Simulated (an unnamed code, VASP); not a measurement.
# Ti2C: VASP beside the unnamed code

INCAR

```
ALGO = Normal
EDIFF = 1E-7
ENCUT = 520
GGA = PE
ISIF = 2
ISMEAR = -1
LASPH = T
LCHARG = F
LREAL = F
LWAVE = F
NBANDS = 21
NELM = 100
PREC = Accurate
SIGMA = 0.05
```

Contents of KPOINTS:

```
k-points
0
Gamma
  10 10 10
```

The input POSCAR:

```
Ti2C
1.0
    1.5198753828      0.8775004613      4.7487109334
   -1.5198753828      0.8775004613      4.7487109334
    0.0000000000     -1.7550009228      4.7487109334
Ti C
2 1
Direct
    0.7545021700      0.7545021700      0.7545021700
    0.2454978300      0.2454978300      0.2454978300
    0.5000000000      0.5000000000      0.5000000000
```

File input.yaml:

```yaml
crystal:
  lattice:
    - [1.5198753828, 0.8775004613, 4.7487109334]
    - [-1.5198753828, 0.8775004613, 4.7487109334]
    - [0.0, -1.7550009228, 4.7487109334]
  atoms:
    - { symbol: Ti, position: [0.75450217, 0.75450217, 0.75450217] }
    - { symbol: Ti, position: [0.24549783, 0.24549783, 0.24549783] }
    - { symbol: C, position: [0.5, 0.5, 0.5] }
hamiltonian:
  xc: pbe
  pseudopotentials: { kind: paw }
kpoints:
  mp_grid: { grid: [10, 10, 10] }
scf:
  occupations: { method: fermi_dirac, width: 0.05 }
output:
  forces: true
  stress: true
  eigenvalues: true
```

Change from the starting cell: volume scaled by 0.96.

Alike in both runs: task single point; functional PBE; k mesh 10 × 10 × 10; occupations fermi-dirac, width 0.05 eV; no spin polarisation.

|  | VASP | unnamed code |
| --- | --- | --- |
| version | VASP 6.6.1 | unnamed code |
| potentials or method | VASP PAW PBE potentials, release 64 (Ti_sv, C) | unnamed-code PAW |
| plane-wave cutoff (eV) | 520 | 420 |
| valence electrons in the cell | 28 | 28 |

|  | VASP | unnamed code | unnamed code less VASP |
| --- | --- | --- | --- |
| gap on the k mesh at the Fermi level (eV) | none | none | - |
| pressure (GPa) | 8.9 | 8.8 | -0.10 |
| rms of the force components (eV/Å) | 0.239 | 0.224 | -0.0145 |

Atom by atom the forces differ by 0.014 eV/Å (rms over components). A gap of «none» marks a metal or a gap that the smearing closes. The functional is the same, so the differences come from potentials, cutoffs and numerics.

How long it took:

|  | VASP | unnamed code |
| --- | --- | --- |
| wall time | not given | 1.8 s |
| run on | 1 core | 2 threads |
| processor | Intel Xeon Platinum 8375C (Ice Lake) | Arm Neoverse V2 |
| launch command | `mpirun -np 1 vasp_std > vasp.out` | `dft run input.yaml --threads 2 --pin off --max-ram 5120MiB --backend cpu --events-out ev --progress --plain --runs-dir out` |

Each run was timed once on a host shared with other jobs, which can slow it. A time includes anything else that the run computed. The unnamed code was a development build. These times show the scale of the cost.
